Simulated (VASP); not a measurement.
# ZnSnO3 (R-3) in VASP: notebook

Runs on ZnSnO3. Level: PBEsol. Tasks: single point.

Program: VASP 6.6.1. These are calculated values, not measurements. Logs are shortened: lines on timing, memory, paths and dates and some standing lists are left out, and cuts for length are marked.

**1. Starting point**

The structure is trigonal, space group R-3 (No. 148). Conventional cell: a = 5.379 Å, b = 5.379 Å, c = 14.295 Å, α = 90.00°, β = 90.00°, γ = 120.00°. Sn (site symmetry 3) is surrounded by 6 O at 2.07 to 2.15 Å. Zn (site symmetry 3) has 6 O at 2.06 to 2.34 Å as nearest neighbours. O (site symmetry 1) has 2 Zn at 2.06 to 2.34 Å and 2 Sn at 2.07 to 2.15 Å as nearest neighbours.

The cell comes from a database or a generator and needn't be the stable form of this composition.

**2. Single point, PBEsol**

INCAR reads:

```
PREC = Accurate
ENCUT = 300
EDIFF = 1E-7
ISMEAR = 0
SIGMA = 0.05
LREAL = F
LASPH = T
NELM = 100
ALGO = Normal
ISIF = 2
LWAVE = F
LCHARG = F
GGA = PS
NBANDS = 55
ADDGRID = F
```

KPOINTS reads:

```
Automatic mesh
0
Gamma
  2 2 2
```

POSCAR reads:

```
ZnSnO3
1.0
    2.6895127875      1.5527909318      4.7649044127
   -2.6895127875      1.5527909318      4.7649044127
    0.0000000000     -3.1055818637      4.7649044127
Sn Zn O
2 2 6
Direct
    0.8500380000      0.8500380000      0.8500380000
    0.1499620000      0.1499620000      0.1499620000
    0.6345380000      0.6345380000      0.6345380000
    0.3654620000      0.3654620000      0.3654620000
    0.2401540000      0.9500130000      0.5542380000
    0.5542380000      0.2401540000      0.9500130000
    0.9500130000      0.5542380000      0.2401540000
    0.4457620000      0.7598460000      0.0499870000
    0.7598460000      0.0499870000      0.4457620000
    0.0499870000      0.4457620000      0.7598460000
```

Potentials or basis: VASP PAW PBE potentials, release 64 (Sn_d, Zn, O).

On the command line:

```console
$ cat potpaw_PBE.64/Sn_d/POTCAR potpaw_PBE.64/Zn/POTCAR potpaw_PBE.64/O/POTCAR > POTCAR
$ mpirun -np 1 vasp_std > vasp.out
```

OUTCAR:

```text
PREC = Accurate
   ENCUT = 300
   EDIFF = 1E-7
   ISMEAR = 0
   LREAL = F
   LASPH = T
   NELM = 100
   ISIF = 2
   GGA = PS

 Found      4 irreducible k-points:

 Following reciprocal coordinates:
            Coordinates               Weight
  0.000000  0.000000  0.000000      1.000000
  0.500000  0.000000  0.000000      3.000000
  0.500000  0.500000  0.000000      3.000000
  0.500000  0.500000  0.500000      1.000000
   k-points           NKPTS =      4   k-points in BZ     NKDIM =      4   number of bands    NBANDS=     55
   number of dos      NEDOS =    301   number of ions     NIONS =     10
   total plane-waves  NPLWV =  32768
   dimension x,y,z NGX =    32 NGY =   32 NGZ =   32
   dimension x,y,z NGXF=    64 NGYF=   64 NGZF=   64
   ions per type =               2   2   6
   NGX,Y,Z   is equivalent  to a cutoff of   9.35,  9.35,  9.35 a.u.
   NGXF,Y,Z  is equivalent  to a cutoff of  18.71, 18.71, 18.71 a.u.
 SYSTEM =  unknown system
   PREC   = accura    normal or accurate (medium, high low for compatibility)
   ISTART =      0    job   : 0-new  1-cont  2-samecut
   ICHARG =      2    charge: 1-file 2-atom 10-const
   ISPIN  =      1    spin polarized calculation?
   LNONCOLLINEAR =      F non collinear calculations
   LSORBIT =      F    spin-orbit coupling
   LASPH  =      T    aspherical Exc in radial PAW
   ENCUT  =  300.0 eV  22.05 Ry    4.70 a.u.   8.03  8.03  8.03*2*pi/ulx,y,z
   NELM   =    100;   NELMIN=  2; NELMDL= -5     # of ELM steps
   EDIFF  = 0.1E-06   stopping-criterion for ELM
   LREAL  =      F    real-space projection
   EDIFFG = 0.1E-05   stopping-criterion for IOM
   NSW    =      0    number of steps for IOM
   IBRION =     -1    ionic relax: 0-MD 1-quasi-New 2-CG
   NFREE  =      0    steps in history (QN), initial steepest desc. (CG)
   ISIF   =      2    stress and relaxation
   ISYM   =      2    0-nonsym 1-usesym 2-fastsym
   POTIM  = 0.5000    time-step for ionic-motion
   TEBEG  =    0.0;   TEEND  =   0.0 temperature during run
   PSTRESS=    0.0 pullay stress
   NELECT =      88.0000    total number of electrons
   NUPDOWN=      -1.0000    fix difference up-down
   EMIN   =  10.00;   EMAX   =-10.00  energy-range for DOS
   EFERMI =   0.00;   METHOD = LEGACY
   ISMEAR =     0;   SIGMA  =   0.05  broadening in eV -4-tet -1-fermi 0-gaus
   EFERMI_NEDOS =   21; number of points for ismear=-14 and -15
   IALGO  =     38    algorithm
   IMIX   =      4    mixing-type and parameters
     AMIX     =   0.40;   BMIX     =  1.00
     AMIX_MAG =   1.60;   BMIX_MAG =  1.00
  volume/ion in A,a.u.               =      11.94        80.57
  Fermi-wavevector in a.u.,A,eV,Ry     =   1.478785  2.794498 29.753290  2.186805
  Thomas-Fermi vector in A             =   2.593023
   LORBIT       =      0    0 simple, 1 ext, 2 COOP (PROOUT), +10 PAW based schemes
   GGA     = PS    functional components
   LHFCALC =     F    Hartree Fock is set to
   AEXX    =    0.0000 exact exchange contribution
   IVDW    =     0    specifies the selected vdW correction
   LEPSILON=     F    determine dielectric tensor
   LRPA    =     F    only Hartree local field effects (RPA)
 non-spin polarized calculation
 Gauss-broadening in eV      SIGMA  =   0.05
  energy-cutoff  :      300.00
  volume of cell :      119.40
 maximum number of plane-waves:      1420
   NGX = 17   NGY = 17   NGZ = 17

 number of electron      88.0000051 magnetization

 Free energy of the ion-electron system (eV)
  ---------------------------------------------------
  ext. energy  EPLUGINS =         0.00000000
  ---------------------------------------------------
  free energy    TOTEN  =       -59.11010423 eV

  energy without entropy =      -59.11010423  energy(sigma->0) =      -59.11010423

 E-fermi :   3.8104     XC(G=0): -11.4642

 val. band max:        3.5617046703   @ k =   0.5000   0.0000   0.0000
 cond. band min:       4.7572750235   @ k =   0.0000   0.0000   0.0000
 fundamental gap:      1.1955703532
 Fermi energy:         3.8103662568

 k-point     1 :       0.0000    0.0000    0.0000
  band No.  band energies     occupation
      1     -16.6004      2.00000
      2     -16.6004      2.00000
      3     -16.3503      2.00000
      4     -16.3503      2.00000
      5     -16.0659      2.00000
      6     -15.9926      2.00000
[... 47 lines left out ...]
     54      13.2755      0.00000
     55      14.2351      0.00000

 k-point     2 :       0.5000    0.0000    0.0000
  band No.  band energies     occupation
      1     -16.7346      2.00000
      2     -16.6506      2.00000
      3     -16.2922      2.00000
      4     -16.1929      2.00000
      5     -16.0619      2.00000
      6     -16.0472      2.00000
[... 47 lines left out ...]
     54      13.8874      0.00000
     55      14.4357      0.00000

 k-point     3 :       0.5000    0.5000    0.0000
  band No.  band energies     occupation
      1     -16.7222      2.00000
      2     -16.6689      2.00000
      3     -16.2897      2.00000
      4     -16.1907      2.00000
      5     -16.0609      2.00000
      6     -16.0501      2.00000
[... 47 lines left out ...]
     54      14.2512      0.00000
     55      14.2816      0.00000

 k-point     4 :       0.5000    0.5000    0.5000
  band No.  band energies     occupation
      1     -16.5952      2.00000
      2     -16.5952      2.00000
      3     -16.3500      2.00000
      4     -16.3500      2.00000
      5     -16.0631      2.00000
      6     -16.0031      2.00000
[... 47 lines left out ...]
     54      13.6581      0.00000
     55      15.0135      0.00000

------------------------ aborting loop because EDIFF is reached ----------------------------------------

  FORCE on cell =-STRESS in cart. coord.  units (eV):
  Direction    XX          YY          ZZ          XY          YZ          ZX
  --------------------------------------------------------------------------------------
  -------------------------------------------------------------------------------------
  Total      -33.3791760    -33.3791760    -34.0030129      0.0000001      0.0000000     -0.0000000
  in kB     -447.9134987   -447.9134987   -456.2847353      0.0000015      0.0000000     -0.0000000
  external PRESSURE =    -450.7039109 kB  Pullay stress =       0.0000000 kB

 VOLUME and BASIS-vectors are now :
 -----------------------------------------------------------------------------
  energy-cutoff  :      300.00
  volume of cell :      119.40
      direct lattice vectors                 reciprocal lattice vectors
     2.689512788  1.552790932  4.764904413     0.185907277  0.107333617  0.069955933
    -2.689512788  1.552790932  4.764904413    -0.185907277  0.107333617  0.069955933
     0.000000000 -3.105581864  4.764904413     0.000000000 -0.214667233  0.069955933

 POSITION                                       TOTAL-FORCE (eV/Angst)
 -----------------------------------------------------------------------------------
      0.00000     -0.00000     12.15105        -0.000000      0.000000     -0.055914
      0.00000     -0.00000      2.14366        -0.000000     -0.000000      0.055914
      0.00000     -0.00000      9.07054        -0.000000      0.000000     -0.045695
      0.00000     -0.00000      5.22417        -0.000000     -0.000000      0.045695
     -1.90917      0.12685      8.31192        -0.023160     -0.037130     -0.099676
      0.84473     -1.71682      8.31192         0.043735     -0.001493     -0.099676
      1.06444      1.58997      8.31192        -0.020575      0.038622     -0.099676
     -0.84473      1.71682      5.98279        -0.043735      0.001493      0.099676
      1.90917     -0.12685      5.98279         0.023160      0.037130      0.099676
     -1.06444     -1.58997      5.98279         0.020575     -0.038622      0.099676
 -----------------------------------------------------------------------------------
    total drift:                               -0.000000      0.000000     -0.000000

  FREE ENERGIE OF THE ION-ELECTRON SYSTEM (eV)
  ---------------------------------------------------
  free  energy   TOTEN  =       -59.1101042252 eV

  energy  without entropy=      -59.1101042252  energy(sigma->0) =      -59.11010423
```

It took 15 s on 1 thread of Intel Xeon Platinum 8488C (Sapphire Rapids), shared host; peak memory 0.17 GiB.

The run converged, but a check on its numbers failed (symmetry, net force, bounds or a known fault of this set-up), so they aren't taken as properties of the crystal.

Caveat: the k mesh is coarse (spacing up to 0.71 Å⁻¹), so the values aren't converged; the cutoff lies under the usual one of these potentials, so the numbers hold a large basis-set error; the pressure on the cell as given is tens of GPa; the PAW data sets were made with another functional, which shifts forces and pressure a little; spin-orbit coupling is left out, which moves the levels of the heavy elements.

**3. Single point, PBEsol**

Changes to INCAR since step 2:

```diff
@@ -1,3 +1,3 @@
 PREC = Accurate
-ENCUT = 300
+ENCUT = 400
 EDIFF = 1E-7
```

KPOINTS is that of step 2.

POSCAR is that of step 2.

Potentials or basis: VASP PAW PBE potentials, release 64 (Sn_d, Zn, O).

On the command line:

```console
$ cat potpaw_PBE.64/Sn_d/POTCAR potpaw_PBE.64/Zn/POTCAR potpaw_PBE.64/O/POTCAR > POTCAR
$ mpirun -np 1 vasp_std > vasp.out
```

Run time: 27 s. Hardware: 1 thread of Intel Xeon Platinum 8488C (Sapphire Rapids), shared host; peak memory 0.23 GiB.

The run converged, but some of its settings lie outside the range that counts as converged, so its numbers aren't taken as properties of the crystal.

Results:

```
Free energy            : -58.4887 eV
Largest force          : 0.084 eV/Å
Band gap on the k mesh : 1.24 eV, indirect (least direct gap 1.26 eV)
```

Caveat: the k mesh is coarse (spacing up to 0.71 Å⁻¹), so the values aren't converged; the cutoff is under 1.25 times the usual one of these potentials, so pressure, stress and relaxed cells hold a basis-set (Pulay) error; the PAW data sets were made with another functional, which shifts forces and pressure a little; spin-orbit coupling is left out, which moves the levels of the heavy elements.

**4. Single point, PBEsol**

Changes to INCAR since step 3:

```diff
@@ -1,3 +1,3 @@
 PREC = Accurate
-ENCUT = 400
+ENCUT = 550
 EDIFF = 1E-7
```

KPOINTS is that of step 3.

POSCAR is that of step 3.

Potentials or basis: VASP PAW PBE potentials, release 64 (Sn_d, Zn, O).

On the command line:

```console
$ cat potpaw_PBE.64/Sn_d/POTCAR potpaw_PBE.64/Zn/POTCAR potpaw_PBE.64/O/POTCAR > POTCAR
$ mpirun -np 1 vasp_std > vasp.out
```

OUTCAR:

```text
PREC = Accurate
   ENCUT = 550
   EDIFF = 1E-7
   ISMEAR = 0
   LREAL = F
   LASPH = T
   NELM = 100
   ISIF = 2
   GGA = PS

 Found      4 irreducible k-points:

 Following reciprocal coordinates:
            Coordinates               Weight
  0.000000  0.000000  0.000000      1.000000
  0.500000  0.000000  0.000000      3.000000
  0.500000  0.500000  0.000000      3.000000
  0.500000  0.500000  0.500000      1.000000
   k-points           NKPTS =      4   k-points in BZ     NKDIM =      4   number of bands    NBANDS=     55
   number of dos      NEDOS =    301   number of ions     NIONS =     10
   total plane-waves  NPLWV = 110592
   dimension x,y,z NGX =    48 NGY =   48 NGZ =   48
   dimension x,y,z NGXF=    96 NGYF=   96 NGZF=   96
   ions per type =               2   2   6
   NGX,Y,Z   is equivalent  to a cutoff of  14.03, 14.03, 14.03 a.u.
   NGXF,Y,Z  is equivalent  to a cutoff of  28.06, 28.06, 28.06 a.u.
 SYSTEM =  unknown system
   PREC   = accura    normal or accurate (medium, high low for compatibility)
   ISTART =      0    job   : 0-new  1-cont  2-samecut
   ICHARG =      2    charge: 1-file 2-atom 10-const
   ISPIN  =      1    spin polarized calculation?
   LNONCOLLINEAR =      F non collinear calculations
   LSORBIT =      F    spin-orbit coupling
   LASPH  =      T    aspherical Exc in radial PAW
   ENCUT  =  550.0 eV  40.42 Ry    6.36 a.u.  10.88 10.88 10.88*2*pi/ulx,y,z
   NELM   =    100;   NELMIN=  2; NELMDL= -5     # of ELM steps
   EDIFF  = 0.1E-06   stopping-criterion for ELM
   LREAL  =      F    real-space projection
   EDIFFG = 0.1E-05   stopping-criterion for IOM
   NSW    =      0    number of steps for IOM
   IBRION =     -1    ionic relax: 0-MD 1-quasi-New 2-CG
   NFREE  =      0    steps in history (QN), initial steepest desc. (CG)
   ISIF   =      2    stress and relaxation
   ISYM   =      2    0-nonsym 1-usesym 2-fastsym
   POTIM  = 0.5000    time-step for ionic-motion
   TEBEG  =    0.0;   TEEND  =   0.0 temperature during run
   PSTRESS=    0.0 pullay stress
   NELECT =      88.0000    total number of electrons
   NUPDOWN=      -1.0000    fix difference up-down
   EMIN   =  10.00;   EMAX   =-10.00  energy-range for DOS
   EFERMI =   0.00;   METHOD = LEGACY
[... 15 lines left out ...]
   LRPA    =     F    only Hartree local field effects (RPA)
 non-spin polarized calculation
 Gauss-broadening in eV      SIGMA  =   0.05
  energy-cutoff  :      550.00
  volume of cell :      119.40
 maximum number of plane-waves:      3506
 NGX is ok and might be reduce to    48
   NGX = 21   NGY = 21   NGZ = 21

 number of electron      87.9999996 magnetization

 Free energy of the ion-electron system (eV)
  ---------------------------------------------------
  ext. energy  EPLUGINS =         0.00000000
  ---------------------------------------------------
  free energy    TOTEN  =       -58.39674895 eV

  energy without entropy =      -58.39674895  energy(sigma->0) =      -58.39674895

 E-fermi :   3.8905     XC(G=0): -11.4694

 val. band max:        3.5920039835   @ k =   0.5000   0.0000   0.0000
 cond. band min:       4.8331832049   @ k =   0.0000   0.0000   0.0000
 fundamental gap:      1.2411792214
 Fermi energy:         3.8905178904

 k-point     1 :       0.0000    0.0000    0.0000
  band No.  band energies     occupation
      1     -16.6045      2.00000
      2     -16.6045      2.00000
      3     -16.3650      2.00000
      4     -16.3650      2.00000
      5     -16.0938      2.00000
      6     -16.0189      2.00000
[... 221 lines left out ...]
     54      13.6161      0.00000
     55      14.9578      0.00000

------------------------ aborting loop because EDIFF is reached ----------------------------------------

  FORCE on cell =-STRESS in cart. coord.  units (eV):
  Direction    XX          YY          ZZ          XY          YZ          ZX
  --------------------------------------------------------------------------------------
  -------------------------------------------------------------------------------------
  Total       -5.0644869     -5.0644869     -4.7429589      0.0000001      0.0000000     -0.0000000
  in kB      -67.9600972    -67.9600972    -63.6455285      0.0000015      0.0000000     -0.0000000
  external PRESSURE =     -66.5219076 kB  Pullay stress =       0.0000000 kB

 VOLUME and BASIS-vectors are now :
 -----------------------------------------------------------------------------
  energy-cutoff  :      550.00
  volume of cell :      119.40
      direct lattice vectors                 reciprocal lattice vectors
     2.689512788  1.552790932  4.764904413     0.185907277  0.107333617  0.069955933
    -2.689512788  1.552790932  4.764904413    -0.185907277  0.107333617  0.069955933
     0.000000000 -3.105581864  4.764904413     0.000000000 -0.214667233  0.069955933

 POSITION                                       TOTAL-FORCE (eV/Angst)
 -----------------------------------------------------------------------------------
      0.00000     -0.00000     12.15105         0.000000      0.000000     -0.081901
      0.00000     -0.00000      2.14366         0.000000     -0.000000      0.081901
      0.00000     -0.00000      9.07054         0.000000      0.000000     -0.016708
      0.00000     -0.00000      5.22417         0.000000     -0.000000      0.016708
     -1.90917      0.12685      8.31192        -0.001740     -0.019341     -0.062968
      0.84473     -1.71682      8.31192         0.017620      0.008163     -0.062968
      1.06444      1.58997      8.31192        -0.015880      0.011178     -0.062968
     -0.84473      1.71682      5.98279        -0.017620     -0.008163      0.062968
      1.90917     -0.12685      5.98279         0.001740      0.019341      0.062968
     -1.06444     -1.58997      5.98279         0.015880     -0.011178      0.062968
 -----------------------------------------------------------------------------------
    total drift:                               -0.000000      0.000000      0.000000

  FREE ENERGIE OF THE ION-ELECTRON SYSTEM (eV)
  ---------------------------------------------------
  free  energy   TOTEN  =       -58.3967489538 eV

  energy  without entropy=      -58.3967489538  energy(sigma->0) =      -58.39674895
```

OSZICAR:

```text
N       E                     dE             d eps       ncg     rms          rms(c)
DAV:   1     0.121226269737E+04    0.12123E+04   -0.42426E+04   484   0.258E+03
DAV:   2     0.193887437641E+03   -0.10184E+04   -0.96185E+03   440   0.741E+02
DAV:   3    -0.465362802144E+02   -0.24042E+03   -0.23481E+03   483   0.265E+02
DAV:   4    -0.657893725880E+02   -0.19253E+02   -0.19001E+02   560   0.823E+01
DAV:   5    -0.663049405930E+02   -0.51557E+00   -0.51395E+00   520   0.143E+01    0.182E+01
DAV:   6    -0.579046003695E+02    0.84003E+01   -0.21658E+01   817   0.871E+01    0.882E+00
DAV:   7    -0.585620782884E+02   -0.65748E+00   -0.87970E+00   489   0.143E+01    0.603E+00
DAV:   8    -0.585518620324E+02    0.10216E-01   -0.19458E+00   696   0.129E+01    0.251E+00
DAV:   9    -0.583879940145E+02    0.16387E+00   -0.55942E-01   776   0.117E+01    0.301E-01
DAV:  10    -0.583966837933E+02   -0.86898E-02   -0.96536E-02   489   0.179E+00    0.179E-01
DAV:  11    -0.583967516446E+02   -0.67851E-04   -0.33518E-03   600   0.609E-01    0.116E-01
DAV:  12    -0.583967983424E+02   -0.46698E-04   -0.17298E-03   769   0.571E-01    0.687E-02
DAV:  13    -0.583967445178E+02    0.53825E-04   -0.37283E-04   696   0.216E-01    0.986E-03
DAV:  14    -0.583967498143E+02   -0.52965E-05   -0.56085E-05   576   0.501E-02    0.800E-03
DAV:  15    -0.583967492248E+02    0.58949E-06   -0.65000E-06   561   0.267E-02    0.420E-03
DAV:  16    -0.583967490110E+02    0.21386E-06   -0.11783E-06   536   0.122E-02    0.159E-03
DAV:  17    -0.583967489538E+02    0.57187E-07   -0.19282E-07   345   0.428E-03
   1 F= -.58396749E+02 E0= -.58396749E+02  d E =-.351647E-17
```

stdout:

```text
POSCAR found type information on POSCAR SnZnO
 POSCAR found :  3 types and      10 ions
 scaLAPACK will be used
 -----------------------------------------------------------------------------
|                                                                             |
|                                                                             |
|     You enforced a specific xc type in the INCAR file but a different       |
|     I HOPE YOU KNOW WHAT YOU ARE DOING!                                     |
|                                                                             |
 -----------------------------------------------------------------------------

 LDA part: xc-table for (Slater+PW92), standard interpolation
 POSCAR, INCAR and KPOINTS ok, starting setup
 FFT: planning ... GRIDC
 FFT: planning ... GRID_SOFT
 FFT: planning ... GRID
 WAVECAR not read
 entering main loop
```

Run time: 41 s. Hardware: 1 thread of Intel Xeon Platinum 8488C (Sapphire Rapids), shared host; peak memory 0.31 GiB.

These settings aren't checked as converged: the numbers below hold their error.

What came out:

```yaml
Free_energy: -58.3967 eV
Pressure: -6.7 GPa
Largest_force: 0.082 eV/Å
Band_gap_on_the_k_mesh: 1.24 eV, indirect (least direct gap 1.26 eV)
```

Caveat: the k mesh is coarse (spacing up to 0.71 Å⁻¹), so the values aren't converged; the PAW data sets were made with another functional, which shifts forces and pressure a little; spin-orbit coupling is left out, which moves the levels of the heavy elements.
